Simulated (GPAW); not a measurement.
ZnO (zincite):

```
Zn O
1.0
     3.24931    0.00000    0.00000
    -1.62465    2.81398    0.00000
     0.00000    0.00000    5.20571
Zn O
2 2
Direct
  0.66667 0.33333 0.00000
  0.33333 0.66667 0.50000
  0.33333 0.66667 0.87901
  0.66667 0.33333 0.37901
```

- Program: GPAW 26.7.0
- Task: relaxation of cell and atoms
- Functional: r4SCAN
- Potentials or basis: GPAW PAW data sets (gpaw-data 1.2.1)
- Cutoff: 800 eV
- Basis: pw
- k mesh: 6 × 6 × 3
- Occupations: fermi-dirac, width 0.05 eV
- Spin: no spin polarisation

At the start: pressure -2.8 GPa; volume 11.90 Å³/atom.

Question: Where does the relaxation end?

Answer: Over 18 steps the energy falls by 4.3 meV/atom and the volume is 11.72 Å³/atom (-1.6 %); space group P6_3mc (No. 186, to 0.05 Å).

The path:
| step | energy change (eV) | largest force (eV/Å) | pressure (GPa) | volume (Å³) |
| --- | --- | --- | --- | --- |
| 1 | 0.0000 | 0.1847 | -2.83 | 47.60 |
| 2 | -0.0029 | 0.2205 | -2.49 | 47.49 |
| 3 | 0.2848 | 1.2985 | 15.06 | 43.55 |
| 4 | -0.0141 | 0.0957 | -0.18 | 46.88 |
| 5 | -0.0145 | 0.1048 | 0.13 | 46.80 |
| 6 | -0.0151 | 0.0948 | 0.33 | 46.75 |
| 7 | -0.0162 | 0.0383 | 0.61 | 46.67 |
| 8 | -0.0164 | 0.0510 | 0.53 | 46.69 |
| 9 | -0.0167 | 0.0488 | 0.35 | 46.75 |
| 10 | -0.0169 | 0.0516 | 0.13 | 46.81 |
| 11 | -0.0171 | 0.0383 | -0.05 | 46.87 |
| 12 | -0.0172 | 0.0210 | -0.11 | 46.89 |
| 13 | -0.0172 | 0.0216 | -0.10 | 46.89 |
| 14 | -0.0172 | 0.0287 | -0.08 | 46.88 |
| 15 | -0.0173 | 0.0430 | -0.05 | 46.87 |
| 16 | -0.0173 | 0.0455 | -0.02 | 46.87 |
| 17 | -0.0174 | 0.0293 | -0.01 | 46.86 |
| 18 | -0.0174 | 0.0118 | -0.01 | 46.86 |

Final structure:
```
CELL_PARAMETERS angstrom
3.22639 0.00000 0.00000
-1.61320 2.79414 0.00000
0.00000 0.00000 5.19808
ATOMIC_POSITIONS crystal
Zn 0.66667 0.33333 0.00517
Zn 0.33333 0.66667 0.50511
O 0.33333 0.66667 0.88491
O 0.66667 0.33333 0.38482
```

Caveat: the k mesh is coarse; the real-space grid changes only in steps as the cell moves; the PAW data sets were made with another functional, which shifts forces and pressure a little.

The r4SCAN cell relaxation behind this (4 atoms in its input) took 31 min of wall time on one thread of Intel Xeon Platinum 8375C (Ice Lake). The host was shared with other jobs.
